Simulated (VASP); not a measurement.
A run of VASP 6.6.1:

INCAR

```
PREC = Accurate
ENCUT = 520
EDIFF = 1E-6
ISMEAR = 0
SIGMA = 0.02
LREAL = False
LASPH = True
NELM = 100
ALGO = Fast
ISIF = 2
LWAVE = False
LCHARG = False
LDIPOL = True
IDIPOL = 3
DIPOL = 0.5 0.5 0.501
GGA = PE
IVDW = 12
NBANDS = 19
```

File KPOINTS:

```
regular mesh
0
Gamma
  12 12 1
```

POSCAR

```
ZrSeS
1.0
    3.7010000000      0.0000000000      0.0000000000
   -1.8505000000      3.2051600194      0.0000000000
    0.0000000000      0.0000000000     32.1059203478
Se Zr S
1 1 1
Direct
    0.3333333333      0.6666666667      0.4491894507
    0.6666666667      0.3333333333      0.5040836764
    0.0000000000      0.0000000000      0.5507283558
```

Potentials or basis: VASP PAW PBE potentials, release 64 (Se, Zr_sv, S).

Run with:

```sh
$ cat potpaw_PBE.64/Se/POTCAR potpaw_PBE.64/Zr_sv/POTCAR potpaw_PBE.64/S/POTCAR > POTCAR
$ mpirun -np 1 vasp_std > vasp.out
```

Hardware: 1 thread of AMD EPYC 9R14 (Zen 4) (shared host).

**Question.** How long does it take, and how much memory?

**Answer.** Run time: 3 min on 1 thread of AMD EPYC 9R14 (Zen 4), with other jobs on the host, peak memory 0.51 GiB. Counts: scf iterations 24, k points 19.
